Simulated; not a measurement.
Electron–phonon coupling and T_c of TlBi2, calculated with an electronic-structure code

Space group P6/mmm (No. 191), 3 atoms in the cell of the first input below: a = 5.718 Å, b = 5.718 Å, c = 3.444 Å, α = 90.00°, β = 90.00°, γ = 120.00°.

The structure comes from the Materials Project database of computed cells (whether it is a measured phase wasn't checked), relaxed without spin–orbit coupling to zero pressure (pressure 0.0 GPa with this functional, without spin–orbit coupling). Functional: PBE.

Input:

```yaml
crystal:
  lattice:
    - [5.7179795011, 0.0, 0.0]
    - [-2.8589897506, 4.9519155063, 0.0]
    - [0.0, 0.0, 3.4443748266]
  atoms:
    - { symbol: Bi, position: [0.6666666667, 0.3333333333, 0.5] }
    - { symbol: Bi, position: [0.3333333333, 0.6666666667, 0.5] }
    - { symbol: Tl, position: [0.0, 0.0, 0.0] }
basis:
  ecutwfc: 420
  ecutrho_ratio: 4
kpoints:
  mp_grid: { grid: [8, 8, 10] }
hamiltonian:
  xc: pbe
scf:
  occupations: { method: methfessel_paxton, width: 0.2 }
output: {}
phonons:
  supercell: [2, 2, 2]
  qpath:
    path:
      - [[0.0, 0.0, 0.0], [0.5, 0.0, 0.0], [0.33333333, 0.33333333, 0.0], [0.0, 0.0, 0.0], [0.0, 0.0, 0.5], [0.5, 0.0, 0.5], [0.33333333, 0.33333333, 0.5], [0.0, 0.0, 0.5]]
      - [[0.5, 0.0, 0.5], [0.5, 0.0, 0.0]]
      - [[0.33333333, 0.33333333, 0.5], [0.33333333, 0.33333333, 0.0]]
    npoints: 6
  electrical_resistivity: { mesh: [16, 16, 20], temperatures: [50, 100, 200, 300, 500] }
  superconductivity: { mesh: [16, 16, 20], eliashberg_equations: false }
```

```bash
dft run input.yaml --threads 8 --pin off --max-ram 15360MiB --backend cpu --events-out ev --progress --plain --runs-dir out
```

Time: 2.4 min on 8 threads of Intel(R) Xeon(R) 6975P-C (Granite Rapids), with other jobs on the host, peak memory 8.7 GiB.

On the finest mesh λ = 1.9884, ω_log = 3.650 meV, N(E_F) = 0.752 states per eV, spin and cell. λ by mesh: 16×16×20 1.988, 8×8×10 1.955, 4×4×5 2.113.

**Question.** What T_c does McMillan's formula in the Allen–Dynes form give for μ* = 0.10?

**Answer.** T_c = (ω_log/1.2) exp[−1.04(1+λ)/(λ − μ*(1+0.62λ))] = (42.36 K/1.2) × exp(−3.1079/1.7651) = 6.07 K. By mesh, finest first, the same formula gives 6.07, 6.12, 6.57 K.

| μ* | McMillan (K) | Allen–Dynes with strong-coupling factors (K) |
| --- | --- | --- |
| 0.08 | 6.34 | 7.66 |
| 0.10 | 6.07 | 7.22 |
| 0.12 | 5.80 | 6.81 |
| 0.13 | 5.66 | 6.61 |
| 0.14 | 5.52 | 6.41 |
| 0.16 | 5.25 | 6.03 |
| 0.20 | 4.70 | 5.30 |

Caveats: McMillan's form falls short above λ of about 1.5; a λ over 1 leans on low phonons, which a supercell of eight cells or fewer samples poorly, so it can be far off; no spin-orbit coupling, which matters for these elements; small supercell, couplings not converged in it; with so small a supercell and a typed μ*, T_c can miss a measured one by a factor of two or more.
